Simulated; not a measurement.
# Relativistic treatment of TiHg

```yaml
crystal:
  lattice:
    - [3.00900, 0.00000, 0.00000]
    - [0.00000, 3.00900, 0.00000]
    - [0.00000, 0.00000, 4.04100]
  atoms:
    - { symbol: Ti, position: [0.50000, 0.50000, 0.50000] }
    - { symbol: Hg, position: [0.00000, 0.00000, 0.00000] }
```

Atoms are numbered in the order listed.

The cell is COD entry 1522697, as deposited and not checked against the literature; nothing was relaxed.

One fixed cell is solved with PBE by LAPW (all electrons) under different relativistic treatments. Pressure is positive in compression.

The runs use a Γ-centred 14×14×10 k mesh, Fermi–Dirac smearing of 0.08 eV, basis error target 1 meV/atom, no spin polarisation.

```tsv
setting	P (GPa)
scalar-relativistic	2.79
non-relativistic	?
with spin–orbit coupling	1.67
scalar-relativistic, point nuclei	2.78
scalar-relativistic, inner shells corrected to Dirac	?
```

Question: Fill in "P (GPa)" for the row "scalar-relativistic, inner shells corrected to Dirac".

Answer: 2.85.

Question: Give the missing entry: row "non-relativistic", column "P (GPa)".

Answer: 16.55.

Cost: 5 timed runs behind this (inputs of 2 atoms) took 50 s to 11 min of wall time each (median 59 s), on one thread of Arm Neoverse V1 (where recorded). Some hosts were shared with other jobs. The program was a development build.
